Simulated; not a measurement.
Computed with DFT PBE, scalar-relativistic, plane waves, PAW. Settings: cutoff 420 eV, Γ-centred meshes spaced at most about 0.3 Å⁻¹, and about 0.25 Å⁻¹ or finer for metals (2π included), Gaussian smearing. No spin polarisation.

All energies are static (0 K, no zero-point motion).

Task: Which of these relaxed structures of GaGeTe is the lowest in energy?
A.

```
Ga Ge Te
1.0
     3.76276    0.00000    0.00000
     0.00000    3.76276    0.00000
     0.00000    0.00000    5.65381
Ga Ge Te
1 1 1
Direct
  0.00000 0.00000 0.00000
  0.50000 0.50000 0.00000
  0.50000 0.50000 0.50000
```

B.

```
Ga Ge Te
1.0
     4.13337    0.00000    0.00000
     0.00000    4.13337    0.00000
     0.00000    0.00000    5.95923
Ga Ge Te
1 1 1
Cartesian
  2.0667 2.0667 2.9796
  0.0000 0.0000 0.0000
  2.0667 2.0667 0.0000
```

C.

```
Ga Ge Te
1.0
     2.05971    1.18917   12.49711
    -2.05971    1.18917   12.49711
     0.00000   -2.37835   12.49711
Ga Ge Te
2 2 2
Direct
  0.25666 0.25666 0.25666
  0.74333 0.74333 0.74333
  0.32256 0.32256 0.32256
  0.67744 0.67744 0.67744
  0.11058 0.11058 0.11058
  0.88942 0.88942 0.88942
```

D.

```
Ga Ge Te
1.0
     3.70112    0.00000    0.00000
     0.00000    3.70112    0.00000
     0.00000    0.00000    6.27644
Ga Ge Te
1 1 1
Direct
  0.50000 0.50000 0.78671
  0.00000 0.00000 0.94900
  0.00000 0.00000 0.51925
```

Result: C. The next of these, D, lies 0.40 eV/atom higher. Forms: C R-3m; D P4mm; A P4/mmm; B P4/mmm. Counting Ge or Te atoms around Ga (for each partner element, those within 1.25 times its shortest distance or 1.15 times the sum of covalent radii, where it is the nearest in units of that sum or under 1.3): C has Ga 4; D has Ga 8; A has Ga 4; B has Ga 2. C holds Ge–Ge nets (shortest 2.51 Å) (bonds between like non-metal atoms; other contacts aren't counted). Origin: A, B and D, invented; C, reached from a Materials Project cell.

Weakly bound directions are ill-defined at this level, which has no dispersion term (R-3m, P4mm), and this can change margins and order among such cells. These runs have no spin–orbit coupling, which can matter for Te. In P4mm, P4/mmm at 26.7 Å³/atom, P4/mmm at 33.9 Å³/atom an odd number of electrons in the primitive cell allows no gap without spin; a larger cell or a magnetic state could open one. Cells relaxed within their symmetry can be saddle points. Some candidate types were left out of the draw beforehand, so a known form may be missing.
